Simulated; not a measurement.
The system is Se.

```xyz
3
Lattice="4.3662 0.0000 0.0000 -2.1831 3.7812 0.0000 0.0000 0.0000 4.9536" Properties=species:S:1:pos:R:3 pbc="T T T"
Se    1.6910    2.9289    0.0000
Se   -0.4921    0.8523    3.3024
Se    0.9841    0.0000    1.6512
```

Base run:

```yaml
Program: an electronic-structure code
Functional: r2SCAN
Potentials_or_basis: all-electron LAPW, scalar-relativistic
Cutoff: 299 eV
Density_cutoff: 1194 eV
Basis_error_allowed: 0.002 eV/atom
k_mesh: 7 × 7 × 6
Occupations: fermi-dirac, width 0.05 eV
Spin: no spin polarisation
```

Its results: band gap on the k mesh 1.47 eV, indirect (least direct gap 1.72 eV); pressure 1.4 GPa; largest force 0.057 eV/Å.

Q: The run is repeated on the same cell with these changes: functional from r2SCAN to LDA. What comes out?

A: Band gap on the k mesh 1.10 eV, indirect (least direct gap 1.41 eV); pressure -1.3 GPa; largest force 0.212 eV/Å.

r2SCAN gives the wider gap, since meta-GGAs in the generalised Kohn-Sham scheme recover part of the derivative discontinuity.

Caveats: the mesh misses the band edges, which the band path finds closer together.

Not every run made on this cell is shown here.

Wall time of the runs with 3 atoms in the input: LDA band structure, 50 s; r2SCAN band structure, 62 s. They ran on 2 threads of AMD EPYC 7R43 (Zen 3). The times give a sense of scale, and aren't a controlled comparison. The hosts were shared with other jobs. The program was a development build.
